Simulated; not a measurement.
Relaxing lutetium (hcp)

Method: DFT, PBE, plane waves (420 eV) with PAW, scalar-relativistic.

k-point mesh 10×10×6, Fermi-Dirac smearing 0.1 eV, no spin polarisation. Cell and atoms relax.

Starting structure:

```
CELL_PARAMETERS angstrom
3.50310 0.00000 0.00000
-1.75155 3.03377 0.00000
0.00000 0.00000 5.55090
ATOMIC_POSITIONS crystal
Lu 0.33333 0.66667 0.25000
Lu 0.66667 0.33333 0.75000
```

Task: What cell does the relaxation end in?

Result: P6_3/mmc with a = 3.507 Å, c = 5.477 Å (c/a = 1.562); 29.17 Å³ per atom against 29.50 at the start (-1.1 %).

Task: How much energy does the relaxation gain?

Result: 1.3 meV per atom.

The PBE relaxation behind this (2 atoms in its input) took 28 s of wall time on one thread (processor not recorded). The program was a development build.
